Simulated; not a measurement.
What moves the pressure of LiHg?

```yaml
crystal:
  lattice:
    - [3.30133, 0.00000, 0.00000]
    - [0.00000, 3.30133, 0.00000]
    - [0.00000, 0.00000, 3.30133]
  atoms:
    - { symbol: Li, position: [0.50000, 0.50000, 0.50000] }
    - { symbol: Hg, position: [0.00000, 0.00000, 0.00000] }
```

Atom numbers follow the list: Li1, Hg2.

Structure from Materials Project entry mp-2012 (possibly hypothetical), not relaxed further.

Level of theory: DFT, r2SCAN, all-electron LAPW, scalar-relativistic.

Sampling and basis: a Γ-centred 10×10×10 k mesh, Fermi–Dirac smearing of 0.05 eV, basis error target 0.25 meV/atom, no spin polarisation.

Spin–orbit coupling is off unless a change turns it on.

In this reference run the pressure is -0.4 GPa (positive in compression). Each change below is made alone, on the same k mesh, with fractional coordinates held unless an atom is moved; x, y and z are the Cartesian axes.

(1) One change shifts the pressure by +0.7 GPa. Which?
A. z strained by +3 % at fixed volume
B. x and y strained by -1 %, z held
C. volume scaled by 0.97
D. volume scaled by 1.03

## Answers

(1) B. The others give: volume scaled by 1.03, -0.9 GPa; z strained by +3 % at fixed volume, +0.1 GPa; volume scaled by 0.97, +1.1 GPa.

Cost: 5 timed runs behind this (inputs of 2 atoms) took 8.1 to 29 s of wall time each (median 15 s), on one thread of Intel Xeon 6975P-C (Granite Rapids), where recorded. Some hosts were shared, and the program was a development build.
